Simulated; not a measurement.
The system is CaAs2Pd2.

```
Pd As Ca
1.0
    -2.15490    2.15490    5.11336
     2.15490   -2.15490    5.11336
     2.15490    2.15490   -5.11336
Pd As Ca
2 2 1
Cartesian
  2.1549 0.0000 2.5567
  0.0000 2.1549 2.5567
  0.0000 0.0000 6.3432
  0.0000 0.0000 3.8836
  0.0000 0.0000 0.0000
```

The cell is a database's computed one.

```yaml
Program: an electronic-structure code
Task: relaxation of cell and atoms
Functional: PBEsol
Potentials_or_basis: built-in PAW
Cutoff: "420 eV (not typed: the program's choice for these potentials)"
k_mesh: 9 × 9 × 9
Occupations: fermi-dirac, width 0.05 eV
Spin: no spin polarisation
```

At the start: volume 19.00 Å³/atom.

Problem. Where does the relaxation end?

Solution. It ends after 5 steps and the volume is 18.53 Å³/atom (-2.5 %); space group I4/mmm (No. 139, to 0.05 Å).

The path:
| step | energy change (eV) | largest force (eV/Å) | volume (Å³) |
| --- | --- | --- | --- |
| 1 | 0.0000 | 0.2418 | 94.98 |
| 2 | -0.0214 | 0.0428 | 92.12 |
| 3 | -0.0223 | 0.0086 | 92.63 |
| 4 | -0.0224 | 0.0044 | 92.63 |
| 5 | -0.0220 | 0.0044 | 92.63 |

Final structure:
```
CELL_PARAMETERS angstrom
-2.13814 2.13814 5.06525
2.13814 -2.13814 5.06525
2.13814 2.13814 -5.06525
ATOMIC_POSITIONS crystal
Pd 0.25000 0.75000 0.50000
Pd 0.75000 0.25000 0.50000
As 0.62099 0.62099 0.00000
As 0.37901 0.37901 0.00000
Ca 0.00000 0.00000 0.00000
```

Caveat: the plane-wave basis is chosen anew once the cell has moved, so the energies of steps on either side of that aren't comparable; the PAW data sets come from PBE, with cores solved anew for the run's functional, which leaves a small shift of forces and pressure.

Cost: a run of the PBEsol cell relaxation behind this (5 atoms in its input) took 99 s of wall time on one thread of Intel Xeon at 2.3 GHz, with a peak memory of 0.62 GiB. The command was `dft run input.yaml --threads 1 --pin off --max-ram 3584MiB --backend cpu --events-out ev --progress --plain --runs-dir out`. The host was shared, so the time is rough. The program was a development build.
